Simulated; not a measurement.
# TiSe: the effect of functional

The system is TiSe.

```
Se Ti
1.0
     4.17836    0.00000    0.00000
     0.00000    4.17836    0.00000
     0.00000    0.00000    5.98442
Se Ti
2 2
Direct
  0.00000 0.50000 0.76056
  0.50000 0.00000 0.23944
  0.00000 0.00000 0.00000
  0.50000 0.50000 0.00000
```

The cell comes from a database or a generator and needn't be the stable form of this composition.

Alike in all runs:

| Quantity | Value |
| --- | --- |
| Program | unnamed code |
| Task | band structure |
| Potentials or basis | all-electron LAPW, scalar-relativistic |
| Basis error allowed | 0.002 eV/atom |
| k mesh | 7 × 7 × 5 |
| Occupations | fermi-dirac, width 0.05 eV |
| Spin | no spin polarisation |

| functional | cutoff | pressure (GPa) | largest force (eV/Å) |
| --- | --- | --- | --- |
| PBEsol | 250 eV (chosen from the basis error) | ? | ? |
| LDA | 249 eV (chosen from the basis error) | -4.9 | 0.63 |
| r2SCAN | 250 eV (chosen from the basis error) | -1.2 | 0.14 |

What does the run with functional PBEsol give?

Pressure -2.8 GPa; largest force 0.34 eV/Å.

Caveats: this functional lacks dispersion, which binds the layers, so the pressure and a relaxed spacing across them are unreliable (some runs).

Wall times with 4 atoms in the input: PBEsol band structure, 18 s; LDA band structure, 19 s; r2SCAN band structure, 21 s. They ran on 2 threads of Arm Neoverse V2. This isn't a like-for-like benchmark. The hosts were shared with other jobs. The program was a development build.
